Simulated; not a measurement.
Pressure coefficients of GdRh

Space group Pm-3m (No. 221). a = 3.435 Å, b = 3.435 Å, c = 3.435 Å, α = 90.00°, β = 90.00°, γ = 90.00°
```tsv
atom	site	symmetry	x	y	z
Gd	1a	m-3m	0.0000	0.0000	0.0000
Rh	1b	m-3m	0.5000	0.5000	0.5000
```

The runs use the primitive cell with vectors (3.435, 0.000, 0.000), (0.000, 3.435, 0.000), (0.000, 0.000, 3.435) Å, to which the k mesh refers.

The structure is cubic, space group Pm-3m (No. 221). Conventional cell: a = 3.435 Å, b = 3.435 Å, c = 3.435 Å, α = 90.00°, β = 90.00°, γ = 90.00°. Gd (site symmetry m-3m) has 8 Rh at 2.97 Å as nearest neighbours. Around Rh (site symmetry m-3m) lie 8 Gd at 2.97 Å.

The cell is COD entry 1523669, as deposited and not checked against the literature; nothing was relaxed.

Semilocal functionals without a Hubbard term describe localised f shells poorly; where the shell is localised, the real material differs.

The magnetic state is the one reached from the start moments; no search over orders was made, so it needn't be the ground state.

Spin–orbit coupling is left out, though it moves levels of the heavy atoms by tenths of an eV or more.

The calculation used DFT, PBE, all-electron LAPW, scalar-relativistic.

Numerical set-up: a Γ-centred 10×10×10 k mesh, Fermi–Dirac smearing of 0.05 eV, basis error target 1 meV/atom, spin-polarised from start moments Gd1 7 μB.

The cell is scaled evenly with fractional coordinates held.

| V/V(cell) | P (GPa) | cell moment (μB) |
| --- | --- | --- |
| 0.9800 | 5.06 | 7.003 |
| 1.0000 | 2.66 | 7.002 |
| 1.0200 | 0.49 | 7.001 |
| 1.0600 | -3.22 | 6.997 |

Q: From the rows at 0.9800 and 1.0200, what is the bulk modulus at the cell's volume?

A: B = −ΔP/Δln V = −[(0.49) − (5.06)]/0.04001 = 114.2 GPa.

Q: How does the moment scale with volume?

A: dln M/dln V = ln(7.001/7.003)/0.04001 = -0.01: the moment hardly moves, as with a saturated or integer moment.

Q: Predict the row at V/V(cell) = 0.9405. How far is a linear estimate of P off?

A: P = 10.64 GPa, moment 7.001 μB. The linear estimate P(cell) − B ln(V/V(cell)) = 9.67 GPa misses by 0.97 GPa, since the modulus grows under compression.

Time and hardware: 5 timed runs behind this (inputs of 2 atoms) needed 69 s to 1.9 min of wall time each (median 73 s), on one thread of Arm Neoverse V1. Launch command: `dft run input.yaml --threads 1 --pin off --max-ram 3072MiB --backend cpu --events-out ev --progress --plain --runs-dir out`. The hosts were shared, so the times are rough. The program was a development build.
